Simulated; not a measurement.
# ZrIr$_{3}$, one cell by several methods

```yaml
crystal:
  lattice:
    - [3.94000, 0.00000, 0.00000]
    - [0.00000, 3.94000, 0.00000]
    - [0.00000, 0.00000, 3.94000]
  atoms:
    - { symbol: Zr, position: [0.00000, 0.00000, 0.00000] }
    - { symbol: Ir, position: [0.00000, 0.50000, 0.50000] }
    - { symbol: Ir, position: [0.50000, 0.00000, 0.50000] }
    - { symbol: Ir, position: [0.50000, 0.50000, 0.00000] }
```

Atoms are numbered in the order listed.

The conventional cell has a = 3.940 Å, b = 3.940 Å, c = 3.940 Å, α = 90.00°, β = 90.00°, γ = 90.00°. Zr (atom 1) has 12 Ir at 2.79 Å as nearest neighbours. Ir (atom 2) is surrounded by 4 Zr at 2.79 Å and 8 Ir at 2.79 Å.

The geometry is COD entry 1523584, unchecked; take it as a test cell.

Spin polarisation is left out, and whether a magnetic state lies lower isn't shown here.

No spin–orbit coupling, which matters for the heavy atoms here.

Levels of theory: DFT, LDA, PAW with the program's default frozen-core files, scalar-relativistic; DFT, LDA, all-electron PAW with datasets made for the crystal, scalar-relativistic; DFT, LDA, all-electron LAPW, scalar-relativistic.

For PAW: a Γ-centred 9×9×9 k mesh, Fermi–Dirac smearing of 0.03 eV, cutoff 420 eV, no spin polarisation; the PAW files were made with PBE, and the program remakes their frozen cores for this functional. The crystal-made all-electron datasets (AE datasets) take a cutoff of 260 eV at this cell. LAPW targets a basis error of 1 meV/atom. The runs share mesh, smearing and spin set-up. Plane-wave (PAW) pressures include the program's estimate of the Pulay term.

Stress and pressure are positive in compression.

Spin–orbit coupling is left out, which moves gradients at and beside heavy atoms by some per cent and at worst by a factor of two.

In a metal, gradients converge slowly with the k mesh: the values move by tens of per cent from one mesh to another, at times in sign, so only the comparison on one mesh counts.

Levels count from the Fermi level.

| quantity | PAW | AE datasets | LAPW |
| --- | --- | --- | --- |
| pressure (GPa) | -6.72 | -6.70 | -6.70 |
| highest filled level at R (eV) | -0.117 | -0.117 | -0.117 |
| lowest empty level at R (eV) | 1.182 | 1.182 | 1.182 |
| highest filled level at X (eV) | -1.058 | -1.057 | -1.057 |
| lowest empty level at X (eV) | 0.354 | 0.353 | 0.353 |
| highest filled level at M (eV) | -0.680 | -0.679 | -0.679 |
| lowest empty level at M (eV) | 2.501 | 2.502 | 2.503 |
| largest principal field gradient Vzz at Ir2 (10²¹ V/m²) | -2.61 | ? | – |

What belongs in the row "largest principal field gradient Vzz at Ir2 (10²¹ V/m²)", column "AE datasets"?

-2.54.

Time and hardware: 3 timed runs behind this (inputs of 4 atoms) needed 27 s to 2.8 min of wall time each, on one thread of Arm Neoverse V2. Launch command: `dft run input.yaml --threads 1 --pin off --max-ram 4096MiB --backend cpu --events-out ev --progress --plain --runs-dir out`. The hosts were shared with other jobs. The program was a development build.
